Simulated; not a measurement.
**A point defect in BP**

The calculation used DFT PBE, scalar-relativistic, plane waves, PAW. Settings: 420 eV cutoff, 2×2×2 k-mesh, shifted by half a step, Gaussian smearing of 0.01 eV, collinear spin in charge +1, -1 alone.

Host crystal, relaxed:

```yaml
crystal:
  lattice:
    - [3.19974, 0.00000, 0.00000]
    - [-1.59987, 2.77106, 0.00000]
    - [0.00000, 0.00000, 5.30562]
  atoms:
    - { symbol: B, position: [0.66667, 0.33333, 0.50038] }
    - { symbol: B, position: [0.33333, 0.66667, 0.00038] }
    - { symbol: P, position: [0.66667, 0.33333, 0.87462] }
    - { symbol: P, position: [0.33333, 0.66667, 0.37462] }
```

Supercell of 36 atoms, rows in host cell vectors: 1 -1 1; 1 2 1; -2 -1 1. Atoms relax at the host's cell from a start displaced at random by 0.05 Å near the defect, so other minima may exist. The cell is small, so energies carry finite-size errors of tenths of an eV. The host's Kohn–Sham gap is 1.08 eV. Atoms are taken from and returned to the elements' standard states. Charged cells are corrected for image charges with the computed static dielectric tensor (mean 9.2) and aligned with the host's potential at far atoms (alignment terms reach 0.31 eV). No band-filling term is added, and the Fermi level counts from the host's valence band top.

Starting moments were lost in some runs.

The defect is a foreign atom on a B site at (0.667, 0.333, 0.500) of the host cell.

| charge | E_f at the valence band top (eV) | over the neutral state (eV) | moment (μB) | largest move (Å) | atoms near the site |
| --- | --- | --- | --- | --- | --- |
| +1 | 2.54 | 0.43 | 0.00 | 0.26 | 4 P at 2.22 Å |
| 0 | 2.11 | 0.00 | 0.00 | 0.25 | 3 P at 2.21 Å, 1 P at 2.22 Å |
| -1 | 3.65 | 1.54 | 0.50 | 0.25 | 3 P at 2.21 Å, 1 P at 2.23 Å |

Among the charges computed the stable one is 0 at the valence band top and stays so across the gap. In charge +1, -1 the extra carrier would gain by moving to a band edge of the host, so it isn't bound in the gap. In charge +1, -1 the cell has partly filled bands: a level of the defect may be part filled, the carrier may sit in the host's bands, or levels may cross between the k points, so transitions that involve it are doubtful. Fractional moments come from partly filled bands of the small cell.

(1) Which element is it? Judge by the nearest distance in charge 0 and covalent radii.
A. Pd
B. Rb
C. Mo
D. Ag
E. Al

## Answers

(1) E. The nearest neighbour is P at 2.21 Å, and the summed covalent radii with P are 2.52 Å for Ag, 2.28 Å for Al, 2.61 Å for Mo, 2.46 Å for Pd, 3.27 Å for Rb, so Al fits best. Bonds can miss such sums by a tenth of an ångström or more.

This wurtzite form isn't the usual stable structure of the compound.

Cost: 7 of the runs behind this took 0.82 s to 2.8 min of wall time each (median 5.6 s), on 1 to 8 threads of Arm Neoverse N1 or Arm Neoverse V1 (where recorded). Among them: PBE single point, 3.5 s on 4 threads; PBE relaxation (3 runs), 82 s to 2.8 min each on 4 threads. Launch command of the longest: `dft run input.yaml --threads 4 --pin off --max-ram 10240MiB --backend cpu --events-out ev --progress --plain --runs-dir out`. This isn't a like-for-like benchmark. Some machines were shared, so the times are rough. The program was a development build.
